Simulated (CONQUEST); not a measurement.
# MgO under changes of volume

One of the cells (9.221 Å³/atom); the others are scaled copies at fixed shape and fractional positions:

```xyz
4
Lattice="2.9656 0.0000 0.0000 0.0000 2.9656 0.0000 0.0000 0.0000 4.1940" Properties=species:S:1:pos:R:3 pbc="T T T"
Mg    0.0000    0.0000    0.0000
Mg    1.4828    1.4828    2.0970
O     0.0000    0.0000    2.0970
O     1.4828    1.4828    0.0000
```

The cell is a database's computed one.

| Property | Result |
| --- | --- |
| Program | CONQUEST 1.3 |
| Functional | PBE |
| Potentials or basis | PseudoDojo NC PBE, DZP, grid of 32 × 32 × 48 points |
| k mesh | 9 × 9 × 6 |
| Occupations | fermi-dirac, width 0.05 eV |
| Spin | no spin polarisation |

```csv
volume (Å³/atom),energy over the lowest point (meV/atom),pressure (GPa),gap on the mesh (eV)
8.668,76.89,23.8,5.41
8.853,51.99,19.5,5.18
9.037,32.23,14.9,4.97
9.221,17.54,10.4,4.76
9.406,?,?,?
9.590,2.47,3.3,4.37
9.775,0.00,1.0,4.19
```

Problem. What does the run at 9.406 Å³/atom give?

Solution. Energy over the lowest point 8.07 meV/atom; pressure 6.6 GPa; gap on the mesh 4.56 eV.

Worked out: A Birch-Murnaghan fit of order 3 (a polynomial in V^(-2/3)) to the other rows has its minimum at 9.79 Å³/atom, just outside them, with B0 = V·E''(V) = 153 GPa and B' = 4.5. It gives 7.92 meV/atom at 9.406 Å³/atom, against the run's 8.07, and -dE/dV = 6.7 GPa, against 6.6. A straight line through the other rows of the gap, of slope -10.1 eV per unit of ln V, gives 4.57 eV, against the run's 4.56.

Energies are extrapolated to zero smearing.

Caveats: an odd mesh through Γ misses points on the zone boundary, where band edges often lie; the basis of atomic orbitals isn't converged, which shifts pressures, moduli and gaps; the run breaks the cell's symmetry a little (some runs).

Timing: 7 timed runs behind this (PBE equation of state) needed 2.4 to 2.6 min of wall time each (median 2.5 min), on one thread of AMD EPYC 7R43 (Zen 3). Launch command: `Conquest`. The hosts were shared with other jobs.
